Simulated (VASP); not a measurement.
# AlAu (P2_1/m) in VASP: further runs

Aim: see how the results for AlAu move with the level of theory and the settings. Levels: LDA, PBEsol. Tasks: relaxation of cell and atoms.

Everything below comes from runs of VASP 6.6.1. Logs are shortened: lines on timing, memory, paths and dates and some standing lists are left out, and cuts for length are marked.

**1. Starting point**

It takes space group P2_1/m (No. 11, monoclinic). The conventional cell has a = 6.325 Å, b = 3.329 Å, c = 6.400 Å, α = 90.00°, β = 93.14°, γ = 90.00°. Around Al (site symmetry m) lie 6 Au at 2.60 to 2.72 Å. Around Al (site symmetry m) lie 6 Au at 2.56 to 2.71 Å and 2 Al at 2.92 Å. Au (site symmetry m) is surrounded by 6 Al at 2.60 to 2.71 Å and 2 Au at 2.94 Å. Au (site symmetry m) is surrounded by 6 Al at 2.56 to 2.72 Å and 2 Au at 2.89 Å.

**2. Relaxation of cell and atoms, LDA**

File INCAR:

```
ALGO     = Normal         # electronic algorithm
EDIFF    = 1E-6           # SCF threshold, eV
EDIFFG   = -0.01          # ionic threshold
ENCUT    = 600            # plane-wave cutoff, eV
IBRION   = 2              # ionic algorithm
ISIF     = 3              # what is computed and relaxed
ISMEAR   = 1              # smearing method
KPAR     = 4            
LASPH    = True           # aspherical terms in the spheres
LCHARG   = False          # write CHGCAR
LREAL    = False          # projectors in reciprocal space
LWAVE    = False          # write WAVECAR
NELM     = 80             # most SCF steps
NSW      = 90             # ionic steps
PREC     = Accurate       # precision mode
SIGMA    = 0.1            # smearing width, eV
```

File KPOINTS:

```
k-points
0
Gamma
  6 12 6
```

File POSCAR:

```
AlAu
1.0
    6.3254000000      0.0000000000      0.0000000000
    0.0000000000      3.3286000000      0.0000000000
   -0.3505548679      0.0000000000      6.3901918066
Al Au
4 4
Direct
    0.9211000000      0.7500000000      0.3180000000
    0.0789000000      0.2500000000      0.6820000000
    0.5492000000      0.7500000000      0.8215000000
    0.4508000000      0.2500000000      0.1785000000
    0.3092000000      0.7500000000      0.4737000000
    0.6908000000      0.2500000000      0.5263000000
    0.1871000000      0.7500000000      0.0076000000
    0.8129000000      0.2500000000      0.9924000000
```

Potentials or basis: VASP PAW LDA potentials, release 64 (Al, Au).

Started as:

```bash
cat potpaw_LDA.64/Al/POTCAR potpaw_LDA.64/Au/POTCAR > POTCAR
mpirun -np 4 vasp_std > vasp.out
```

OUTCAR:

```text
EDIFF = 1E-6
   EDIFFG = -0.01
   ENCUT = 600
   IBRION = 2
   ISIF = 3
   ISMEAR = 1
   LASPH = True
   LREAL = False
   NELM = 80
   NSW = 90
   PREC = Accurate

 ion  position               nearest neighbor table
   1  0.921  0.750  0.318-   5 2.60   6 2.62   6 2.62   7 2.67   8 2.72   8 2.72   2 2.99   2 2.99

   2  0.079  0.250  0.682-   6 2.60   5 2.62   5 2.62   8 2.67   7 2.72   7 2.72   1 2.99   1 2.99

   3  0.549  0.750  0.822-   8 2.56   8 2.56   5 2.62   7 2.64   6 2.71   6 2.71   4 2.92   4 2.92

   4  0.451  0.250  0.178-   7 2.56   7 2.56   6 2.62   8 2.64   5 2.71   5 2.71   3 2.92   3 2.92

   5  0.309  0.750  0.474-   1 2.60   2 2.62   2 2.62   3 2.62   4 2.71   4 2.71   6 2.94   6 2.94
                             7 3.04   7 3.54
   6  0.691  0.250  0.526-   2 2.60   1 2.62   1 2.62   4 2.62   3 2.71   3 2.71   5 2.94   5 2.94
                             8 3.04   8 3.54
   7  0.187  0.750  0.008-   4 2.56   4 2.56   3 2.64   1 2.67   2 2.72   2 2.72   8 2.89   8 2.89
                             5 3.04   5 3.54
   8  0.813  0.250  0.992-   3 2.56   3 2.56   4 2.64   2 2.67   1 2.72   1 2.72   7 2.89   7 2.89
                             6 3.04   6 3.54

  LATTYP: Found a simple monoclinic cell.
 ALAT       =     6.3254000000
 B/A-ratio  =     0.5262275904
 C/A-ratio  =     1.0117621020
 COS(beta)  =    -0.0547759099

  Lattice vectors:

 A1 = (   6.3254000000,   0.0000000000,   0.0000000000)
 A2 = (   0.0000000000,   3.3286000000,   0.0000000000)
 A3 = (  -0.3505548679,   0.0000000000,   6.3901918066)

Analysis of symmetry for initial positions (statically):
=====================================================================
 Subroutine PRICEL returns:
 Original cell was already a primitive cell.

 Routine SETGRP: Setting up the symmetry group for a
 simple monoclinic supercell.

 Subroutine GETGRP returns: Found  4 space group operations
 (whereof  2 operations were pure point group operations)
 out of a pool of  4 trial point group operations.

The static configuration has the point symmetry S_2 .
 The point group associated with its full space group is C_2h.

Analysis of symmetry for dynamics (positions and initial velocities):
=====================================================================
 Subroutine PRICEL returns:
 Original cell was already a primitive cell.

 Routine SETGRP: Setting up the symmetry group for a
 simple monoclinic supercell.

 Subroutine GETGRP returns: Found  4 space group operations
 (whereof  2 operations were pure point group operations)
 out of a pool of  4 trial point group operations.

The dynamic configuration has the point symmetry S_2 .
 The point group associated with its full space group is C_2h.

 Subroutine INISYM returns: Found  4 space group operations
 (whereof  2 operations are pure point group operations),
 and found     1 'primitive' translations

----------------------------------------------------------------------------------------

                                     Primitive cell

  volume of cell :     134.5437

  direct lattice vectors                    reciprocal lattice vectors
     6.325400000  0.000000000  0.000000000     0.158092769  0.000000000  0.008672696
     0.000000000  3.328600000  0.000000000     0.000000000  0.300426606  0.000000000
    -0.350554868  0.000000000  6.390191807     0.000000000  0.000000000  0.156489825

  length of vectors
     6.325400000  3.328600000  6.399800000     0.158330475  0.300426606  0.156489825

  position of ions in fractional coordinates (direct lattice)
     0.921100000  0.750000000  0.318000000
     0.078900000  0.250000000  0.682000000
     0.549200000  0.750000000  0.821500000
     0.450800000  0.250000000  0.178500000
     0.309200000  0.750000000  0.473700000
     0.690800000  0.250000000  0.526300000
     0.187100000  0.750000000  0.007600000
     0.812900000  0.250000000  0.992400000

  ion indices of the primitive-cell ions
   primitive index   ion index
                 1           1
                 2           2
                 3           3
                 4           4
                 5           5
                 6           6
                 7           7
                 8           8
[... 23 lines left out ...]
 ===========================================

 Found    140 irreducible k-points:

 Following reciprocal coordinates:
            Coordinates               Weight
  0.000000  0.000000  0.000000      1.000000
  0.166667  0.000000  0.000000      2.000000
  0.333333  0.000000  0.000000      2.000000
  0.500000  0.000000 -0.000000      1.000000
  0.000000  0.083333  0.000000      2.000000
  0.166667  0.083333  0.000000      4.000000
[... 16 lines left out ...]
  0.333333  0.416667  0.000000      4.000000
  0.500000  0.416667 -0.000000      2.000000
 [... further k-points ...]
   k-points           NKPTS =    140   k-points in BZ     NKDIM =    140   number of bands    NBANDS=     33
   number of dos      NEDOS =    301   number of ions     NIONS =      8
   total plane-waves  NPLWV =  81648
   dimension x,y,z NGX =    54 NGY =   28 NGZ =   54
   dimension x,y,z NGXF=   108 NGYF=   56 NGZF=  108
   ions per type =               4   4
   NGX,Y,Z   is equivalent  to a cutoff of  14.19, 13.98, 14.03 a.u.
   NGXF,Y,Z  is equivalent  to a cutoff of  28.38, 27.97, 28.05 a.u.
 SYSTEM =  unknown system
   PREC   = accura    normal or accurate (medium, high low for compatibility)
   ISTART =      0    job   : 0-new  1-cont  2-samecut
   ICHARG =      2    charge: 1-file 2-atom 10-const
   ISPIN  =      1    spin polarized calculation?
   LNONCOLLINEAR =      F non collinear calculations
   LSORBIT =      F    spin-orbit coupling
   LASPH  =      T    aspherical Exc in radial PAW
   ENCUT  =  600.0 eV  44.10 Ry    6.64 a.u.  12.63  6.65 12.78*2*pi/ulx,y,z
   NELM   =     80;   NELMIN=  2; NELMDL= -5     # of ELM steps
   EDIFF  = 0.1E-05   stopping-criterion for ELM
   LREAL  =      F    real-space projection
   EDIFFG = -.1E-01   stopping-criterion for IOM
   NSW    =     90    number of steps for IOM
   IBRION =      2    ionic relax: 0-MD 1-quasi-New 2-CG
   NFREE  =      1    steps in history (QN), initial steepest desc. (CG)
   ISIF   =      3    stress and relaxation
   ISYM   =      2    0-nonsym 1-usesym 2-fastsym
   POTIM  = 0.5000    time-step for ionic-motion
   TEBEG  =    0.0;   TEEND  =   0.0 temperature during run
   PSTRESS=    0.0 pullay stress
   NELECT =      56.0000    total number of electrons
   NUPDOWN=      -1.0000    fix difference up-down
   EMIN   =  10.00;   EMAX   =-10.00  energy-range for DOS
   EFERMI =   0.00;   METHOD = LEGACY
   ISMEAR =     1;   SIGMA  =   0.10  broadening in eV -4-tet -1-fermi 0-gaus
   EFERMI_NEDOS =   21; number of points for ismear=-14 and -15
   IALGO  =     38    algorithm
   IMIX   =      4    mixing-type and parameters
     AMIX     =   0.40;   BMIX     =  1.00
     AMIX_MAG =   1.60;   BMIX_MAG =  1.00
  volume/ion in A,a.u.               =      16.82       113.49
  Fermi-wavevector in a.u.,A,eV,Ry     =   1.222315  2.309840 20.327826  1.494053
  Thomas-Fermi vector in A             =   2.357466
   LORBIT       =      0    0 simple, 1 ext, 2 COOP (PROOUT), +10 PAW based schemes
   GGA     = CA    functional components
   LHFCALC =     F    Hartree Fock is set to
   AEXX    =    0.0000 exact exchange contribution
   IVDW    =     0    specifies the selected vdW correction
   LEPSILON=     F    determine dielectric tensor
   LRPA    =     F    only Hartree local field effects (RPA)
 conjugate gradient relaxation of ions
 non-spin polarized calculation
 Methfessel and Paxton  Order N= 1 SIGMA  =   0.10
  energy-cutoff  :      600.00
  volume of cell :      134.54
 maximum number of plane-waves:      4525
 NGX is ok and might be reduce to    54
   NGX = 25   NGY = 13   NGZ = 25

--------------------------------------- Ionic step        1  -------------------------------------------

 number of electron      56.0000005 magnetization

 Free energy of the ion-electron system (eV)
  ---------------------------------------------------
  ext. energy  EPLUGINS =         0.00000000
  ---------------------------------------------------
  free energy    TOTEN  =       -38.11415330 eV

  energy without entropy =      -38.11541526  energy(sigma->0) =      -38.11457396

------------------------ aborting loop because EDIFF is reached ----------------------------------------

  FORCE on cell =-STRESS in cart. coord.  units (eV):
  Direction    XX          YY          ZZ          XY          YZ          ZX
  --------------------------------------------------------------------------------------
  -------------------------------------------------------------------------------------
  Total       -2.1710619     -1.6609753     -1.9676286      0.0000000      0.0000000      0.4082635
  in kB      -25.8534963    -19.7792703    -23.4309668      0.0000000      0.0000000      4.8616945
  external PRESSURE =     -23.0212445 kB  Pullay stress =       0.0000000 kB
[... 107 lines left out ...]
  FREE ENERGIE OF THE ION-ELECTRON SYSTEM (eV)
  ---------------------------------------------------
  free  energy   TOTEN  =       -38.1366024822 eV

  energy  without entropy=      -38.1377031600  energy(sigma->0) =      -38.13696937

[... ionic steps 4 to 8 ...]

--------------------------------------- Ionic step        9  -------------------------------------------

 number of electron      56.0000002 magnetization

------------------------ aborting loop because EDIFF is reached ----------------------------------------
[... 79 lines left out ...]
--------------------------------------- Ionic step       11  -------------------------------------------

 number of electron      56.0000001 magnetization

 Free energy of the ion-electron system (eV)
  ---------------------------------------------------
  ext. energy  EPLUGINS =         0.00000000
  ---------------------------------------------------
  free energy    TOTEN  =       -38.14162082 eV

  energy without entropy =      -38.14299177  energy(sigma->0) =      -38.14207780

 E-fermi :   9.2134     XC(G=0): -11.6883

 val. band max:        9.2119443686   @ k =   0.3333   0.3333   0.0000
 cond. band min:       9.2139866551   @ k =   0.5000   0.2500   0.3333
 fundamental gap:      0.0020422865
 Fermi energy:         9.2133796170

 k-point     1 :       0.0000    0.0000    0.0000
  band No.  band energies     occupation
      1      -1.9334      2.00000
      2       0.6933      2.00000
      3       0.9502      2.00000
      4       1.7090      2.00000
      5       2.2214      2.00000
      6       2.2997      2.00000
[... 853 lines left out ...]
     32      11.2779      0.00000
     33      11.7314      0.00000

 [... further k-points ...]

------------------------ aborting loop because EDIFF is reached ----------------------------------------

  FORCE on cell =-STRESS in cart. coord.  units (eV):
  Direction    XX          YY          ZZ          XY          YZ          ZX
  --------------------------------------------------------------------------------------
  -------------------------------------------------------------------------------------
  Total       -0.0314171      0.0074523      0.0152064      0.0000000      0.0000000     -0.0060327
  in kB       -0.3809469      0.0903626      0.1843848      0.0000000      0.0000000     -0.0731488
  external PRESSURE =      -0.0353998 kB  Pullay stress =       0.0000000 kB
[... 23 lines left out ...]
  FREE ENERGIE OF THE ION-ELECTRON SYSTEM (eV)
  ---------------------------------------------------
  free  energy   TOTEN  =       -38.1416208187 eV

  energy  without entropy=      -38.1429917719  energy(sigma->0) =      -38.14207780

 reached required accuracy - stopping structural energy minimisation
```

It took 16 min on 4 MPI ranks of Intel Xeon Platinum 8488C (Sapphire Rapids), shared host; peak memory 0.66 GiB.

What came out:

* Free energy: -38.1416 eV
* Relaxed volume: 16.52 Å³/atom
* Relaxed cell: a = 6.290 Å, b = 3.303 Å, c = 6.369 Å, α = 90.00°, β = 92.91°, γ = 90.00°
* Space group after relaxing (to 0.05 Å): P2_1/m (No. 11)
* Energy gained by relaxing: 3.4 meV/atom
* Ionic steps: 11
* Pressure after relaxing: 0.0 GPa
* Largest force after relaxing: 0.009 eV/Å
* Band gap on the k mesh: none (metal or under the smearing width)

Forces on the atoms (eV/Å):
```
Al  -0.001  0.000  0.003
Al   0.001  0.000 -0.003
Al  -0.003  0.000  0.000
Al   0.003  0.000  0.000
Au  -0.002  0.000 -0.006
Au   0.002  0.000  0.006
Au   0.006  0.000  0.007
Au  -0.006  0.000 -0.007
```

Step by step:
```
step  energy change (eV)  largest force (eV/Å)  pressure (GPa)  volume (Å³)
   1              0.0000                0.2099           -2.30       134.54
   2             -0.0061                0.1086            2.66       129.89
   3             -0.0224                0.1556            0.29       131.99
   4             -0.0266                0.0550            0.09       132.14
   5             -0.0269                0.0225            0.02       132.20
   6             -0.0272                0.0164           -0.04       132.24
   7             -0.0272                0.0173           -0.10       132.28
   8             -0.0273                0.0179            0.09       132.08
   9             -0.0273                0.0174            0.05       132.12
  10             -0.0274                0.0124            0.02       132.13
  11             -0.0275                0.0089            0.00       132.13
```

Final structure:
```
Al Au
1.0
     6.28988    0.00000    0.01270
     0.00000    3.30281    0.00000
    -0.33577    0.00000    6.35976
Al Au
4 4
Cartesian
  5.6784 2.4771 2.0367
  0.2758 0.8257 4.3357
  3.1579 2.4771 5.2227
  2.7962 0.8257 1.1497
  1.7837 2.4771 3.0223
  4.1704 0.8257 3.3502
  1.1735 2.4771 0.0356
  4.7806 0.8257 6.3368
```

Levels at points of the mesh, in eV from the Fermi level:
```tsv
k point	band 26	band 27	band 28	band 29	band 30	band 31
(0.00, 0.00, 0.00)	-2.75	-2.06	-1.67	1.25	2.39	4.03
(0.50, 0.00, 0.00)	-3.33	-0.67	-0.56	2.82	3.49	3.86
(0.00, 0.50, 0.00)	-2.15	-1.75	-1.75	-1.08	-1.08	1.87
(0.50, 0.50, 0.00)	-2.16	-2.01	-2.01	-1.12	-1.12	2.03
(0.00, 0.00, 0.50)	-4.01	-0.68	-0.58	2.71	3.11	3.56
(0.50, 0.00, 0.50)	-0.95	-0.57	0.62	1.29	1.71	2.10
(0.00, 0.50, 0.50)	-2.05	-1.45	-1.45	0.93	0.93	1.01
(0.50, 0.50, 0.50)	-3.19	-3.02	-3.02	2.69	2.69	3.11
```

**3. Relaxation of cell and atoms, LDA**

This run uses another cell than the first one, of 16.52 Å³/atom, 0.982 times its volume.

INCAR, as its differences from that of step 2:

```diff
@@ -1,4 +1,4 @@
 ALGO     = Normal         # electronic algorithm
-EDIFF    = 1E-6           # SCF threshold, eV
-EDIFFG   = -0.01          # ionic threshold
+EDIFF    = 1E-7           # SCF threshold, eV
+EDIFFG   = -0.005         # ionic threshold
 ENCUT    = 600            # plane-wave cutoff, eV
```

KPOINTS is that of step 2.

File POSCAR:

```
AlAu                                    
1.0
    6.2898790074      0.0000000000      0.0126976105
    0.0000000000      3.3028114867      0.0000000000
   -0.3357699511      0.0000000000      6.3597557964
  Al              Au            
     4     4
Direct
     0.9197750836511771    0.7500000000000000    0.3184187825617547
     0.0802249163488228    0.2500000000000000    0.6815812174382455
     0.5458462870833408    0.7500000000000000    0.8201273451634167
     0.4541537129166589    0.2500000000000000    0.1798726548365834
     0.3089141962644756    0.7500000000000000    0.4746001280630811
     0.6910858037355243    0.2500000000000000    0.5253998719369188
     0.1868495894085840    0.7500000000000000    0.0052255347305105
     0.8131504105914159    0.2500000000000000    0.9947744652694893
```

Potentials or basis: VASP PAW LDA potentials, release 64 (Al, Au).

Started as:

```bash
cat potpaw_LDA.64/Al/POTCAR potpaw_LDA.64/Au/POTCAR > POTCAR
mpirun -np 4 vasp_std > vasp.out
```

Run time: 3.4 min. Hardware: 4 MPI ranks of Intel Xeon Platinum 8488C (Sapphire Rapids), shared host; peak memory 0.65 GiB.

The run converged. Its results:

| Item | Value |
| --- | --- |
| Free energy | -38.1414 eV |
| Relaxed volume | 16.51 Å³/atom |
| Relaxed cell | a = 6.288 Å, b = 3.303 Å, c = 6.369 Å, α = 90.00°, β = 92.91°, γ = 90.00° |
| Space group after relaxing (to 0.05 Å) | P2_1/m (No. 11) |
| Energy gained by relaxing | 0.0 meV/atom |
| Ionic steps | 2 |
| Pressure after relaxing | 0.0 GPa |
| Largest force after relaxing | 0.005 eV/Å |
| Band gap on the k mesh | none (metal or under the smearing width) |

Forces on the atoms (eV/Å):
```
Al  -0.003  0.000  0.001
Al   0.003  0.000 -0.001
Al  -0.004  0.000 -0.001
Al   0.004  0.000  0.001
Au   0.000  0.000 -0.004
Au   0.000  0.000  0.004
Au   0.002  0.000  0.004
Au  -0.002  0.000 -0.004
```

Final structure:
```
CELL_PARAMETERS angstrom
6.28848 0.00000 0.01247
0.00000 3.30290 0.00000
-0.33592 0.00000 6.36021
ATOMIC_POSITIONS crystal
Al 0.91977 0.75000 0.31844
Al 0.08023 0.25000 0.68156
Al 0.54582 0.75000 0.82012
Al 0.45418 0.25000 0.17988
Au 0.30890 0.75000 0.47455
Au 0.69110 0.25000 0.52545
Au 0.18690 0.75000 0.00528
Au 0.81310 0.25000 0.99472
```

Levels at points of the mesh, in eV from the Fermi level:
```tsv
k point	band 26	band 27	band 28	band 29	band 30	band 31
(0.00, 0.00, 0.00)	-2.75	-2.06	-1.67	1.25	2.38	4.03
(0.50, 0.00, 0.00)	-3.33	-0.66	-0.56	2.82	3.49	3.86
(0.00, 0.50, 0.00)	-2.15	-1.75	-1.75	-1.08	-1.08	1.87
(0.50, 0.50, 0.00)	-2.16	-2.01	-2.01	-1.12	-1.12	2.03
(0.00, 0.00, 0.50)	-4.01	-0.68	-0.58	2.70	3.11	3.57
(0.50, 0.00, 0.50)	-0.95	-0.57	0.62	1.28	1.71	2.10
(0.00, 0.50, 0.50)	-2.05	-1.45	-1.45	0.94	0.94	1.01
(0.50, 0.50, 0.50)	-3.20	-3.02	-3.02	2.69	2.69	3.11
```

The run has no spin-orbit coupling, so splittings on Au are missing.

(Continued in part 2 of 2.)
